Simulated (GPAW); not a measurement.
Write an ASE script for GPAW 26.7.0 that does the following.

```yaml
Task: relaxation of cell and atoms
Functional: PBEsol
Potentials_or_basis: PAW data sets generated in the run's folder for this functional
Cutoff: 600 eV
Basis: pw
k_mesh: 10 × 10 × 10
Occupations: fermi-dirac, width 0.05 eV
Spin: no spin polarisation
Maxiter: 150
Optimizer: BFGS
Fmax: 0.02 eV/Å
Max_steps: 60
Convergence: density=1e-05 forces=0.0001
```

As:

```
CELL_PARAMETERS angstrom
2.70368 0.00000 0.00000
0.00000 2.70368 0.00000
0.00000 0.00000 2.70368
ATOMIC_POSITIONS crystal
As 0.50000 0.50000 0.50000
```

This isn't the form of As at room conditions, which is rhombohedral.

One way to write it, as run:

run.py

```python
from ase import Atoms
from ase.filters import FrechetCellFilter
from ase.io import write
from ase.optimize import BFGS
from gpaw import GPAW, PW, setup_paths

setup_paths.insert(0, '.')

atoms = Atoms(['As'],
              cell=[[2.7036817444, 0.0, 0.0],
                    [0.0, 2.7036817444, 0.0],
                    [0.0, 0.0, 2.7036817444]],
              scaled_positions=[[0.5, 0.5, 0.5]],
              pbc=True)

calc = GPAW(mode=PW(600),
            xc='PBEsol',
            kpts={'size': (10, 10, 10), 'gamma': True},
            occupations={'name': 'fermi-dirac', 'width': 0.05},
            nbands=9,
            convergence={'density': 1e-05, 'forces': 0.0001},
            maxiter=150,
            txt='gpaw.txt')
atoms.calc = calc
opt = BFGS(FrechetCellFilter(atoms), trajectory='relax.traj', logfile='-')
done = opt.run(fmax=0.02, steps=60)
calc.write('gs.gpw')
write('result.traj', atoms)
print('Converged:', done)
print('Cell:', atoms.cell.cellpar().round(4))
print('Volume:', round(atoms.get_volume(), 4))
print(atoms.get_scaled_positions().round(5))
```

Potentials or basis: PAW data sets generated in the run's folder for this functional, pw.

The run is started by

```bash
$ gpaw-setup -f PBEsol As
$ OMP_NUM_THREADS=1 python run.py
```

It gave:

```yaml
Relaxed_volume: 19.43 Å³/atom
Relaxed_cell: a = 2.688 Å, b = 2.688 Å, c = 2.688 Å, α = 90.00°, β = 90.00°, γ = 90.00°
Space_group_after_relaxing_to_0.05_Å: Pm-3m (No. 221)
Energy_gained_by_relaxing: 1.5 meV/atom
Ionic_steps: 3
Pressure_after_relaxing: 0.0 GPa
Band_gap_on_the_k_mesh: none (metal or under the smearing width)
```

Caveat: the real-space grid changes only in steps as the cell moves.

It took 16 s on 1 thread of Arm Neoverse V1, with other jobs on the host, peak memory 0.14 GiB.
